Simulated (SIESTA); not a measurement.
The system is HgTe (Coloradoite).

```
Hg Te
1.0
     0.00000    3.21450    3.21450
     3.21450    0.00000    3.21450
     3.21450    3.21450    0.00000
Hg Te
1 1
Cartesian
  0.0000 0.0000 0.0000
  4.8217 4.8217 4.8217
```

- Program: SIESTA 5.4.2
- Task: relaxation of cell and atoms
- Functional: BLYP
- Potentials or basis: PseudoDojo 0.4 standard (PBE files)
- Basis: DZP (energy shift 0.003 Ry; two zetas on semicore shells)
- Grid cutoff: 800 Ry
- Energy shift: 0.003 Ry
- k mesh: 7 × 7 × 7
- Occupations: fermi-dirac, width 0.05 eV
- Spin: no spin polarisation

At the start: pressure 8.6 GPa; volume 33.22 Å³/atom.

Problem. How do energy, volume and symmetry change on relaxing?

Solution. Over 5 steps the energy falls by 144.1 meV/atom and the volume is 39.56 Å³/atom (+19.1 %); space group F-43m (No. 216, to 0.05 Å).

Step by step:
```csv
step,energy change (eV),largest force (eV/Å),pressure (GPa),volume (Å³)
1,0.0000,0.0000,8.56,66.43
2,-0.1173,0.0000,6.06,69.01
3,-0.2793,0.0000,1.17,76.69
4,-0.2881,0.0000,0.08,78.95
5,-0.2881,0.0000,0.00,79.13
```

Final structure:
```cif
data_structure
_symmetry_space_group_name_H-M 'P 1'
_symmetry_Int_Tables_number 1
_cell_length_a 4.8189
_cell_length_b 4.8189
_cell_length_c 4.8189
_cell_angle_alpha 60.000
_cell_angle_beta 60.000
_cell_angle_gamma 60.000
_cell_volume 79.13
loop_
_atom_site_label
_atom_site_type_symbol
_atom_site_fract_x
_atom_site_fract_y
_atom_site_fract_z
_atom_site_occupancy
Hg1 Hg 0.00000 0.00000 0.00000 1
Te1 Te 0.75000 0.75000 0.75000 1
```

Caveat: short orbitals over semicore shells can move pressures by several GPa; the volume moved by over 15 %; the potentials were made for another functional, which shifts forces and pressure; the volume moved by +19 % from the deposited cell, more than functionals usually miss; the basis of atomic orbitals isn't converged, which shifts pressures, moduli and gaps.

Time and hardware: the BLYP cell relaxation behind this (2 atoms in its input) took 3.3 min on one thread of Intel Xeon Platinum 8259CL (Skylake/Cascade Lake). The host was shared, so the time is rough.
